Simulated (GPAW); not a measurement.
Runs of GPAW 26.7.0 on AlN. Symmetry: P6_3mc, No. 186, hexagonal system. The conventional cell has a = 3.113 Å, b = 3.113 Å, c = 4.981 Å, α = 90.00°, β = 90.00°, γ = 120.00°. Al (site symmetry 3m) is surrounded by 4 N at 1.89 Å. N (site symmetry 3m) has 4 Al at 1.89 Å as nearest neighbours. 

```tsv
task	level	potentials or basis	cell	optimizer	fmax	max steps	target pressure	band path	gap on the mesh (eV)	pressure (GPa)	relaxed volume (Å³/atom)	largest force (eV/Å)
relaxation of cell and atoms	SOGGA	PAW data sets generated in the run's folder for this functional, pw	relaxed	FIRE	0.02 eV/Å	60	-	-	4.10	0.2	10.48	-
relaxation of cell and atoms	r2SCAN+D3(BJ)	GPAW PAW data sets (gpaw-data 1.2.1), pw	relaxed to 20 GPa	BFGS	0.02 eV/Å	100	20 GPa	-	(c)	20.0	-	0.01
relaxation of cell and atoms	r2SCAN+D4	GPAW PAW data sets (gpaw-data 1.2.1), pw	relaxed to 20 GPa	FIRE	0.02 eV/Å	60	20 GPa	-	5.73	19.9	-	-
relaxation of cell and atoms	PBEsol+D3	PAW data sets generated in the run's folder for this functional, pw	relaxed	BFGS	0.02 eV/Å	60	-	-	4.18	0.0	10.39	0.01
band structure	AM05	PAW data sets generated in the run's folder for this functional, pw	as given	-	-	-	-	GMKGALHA,LM,KH	4.21	1.2	-	0.14
relaxation of cell and atoms	revPBE+D3(BJ)	the program's PAW data sets (release 1.2.1) made for this functional, pw	relaxed	BFGS	0.01 eV/Å	60	-	-	4.27	0.0	10.39	-
band structure	revPBE	the program's PAW data sets (release 1.2.1) made for this functional, pw	as given	-	-	-	-	GMKGALHA,LM,KH	(b)	(a)	-	0.14
```

Alike in all rows: no spin polarisation; k mesh 7 × 7 × 4; cutoff (eV) 800; smearing fermi-dirac 0.05 eV.

Fill in the values left out.

(a) 7.5; (b) 4.24; (c) 5.74.

Caveats: the real-space grid changes only in steps as the cell moves (some runs); the PAW data sets were made with another functional, which shifts forces and pressure a little (some runs); an odd mesh through Γ misses points on the zone boundary, where band edges often lie (some runs).

Runs at the PBE level aren't shown here.

Wall time of the runs with 4 atoms in the input: AM05 band structure, 43 s; revPBE band structure, 49 s; PBEsol+D3 cell relaxation, 73 s; revPBE+D3(BJ) cell relaxation, 95 s; SOGGA cell relaxation, 2.9 min; r2SCAN+D3(BJ) cell relaxation, 6.6 min; r2SCAN+D4 cell relaxation, 13 min. They ran on one thread of various AMD EPYC, Arm Neoverse and Intel Xeon processors. Each time covers all that its run computed. The hosts were shared with other jobs.
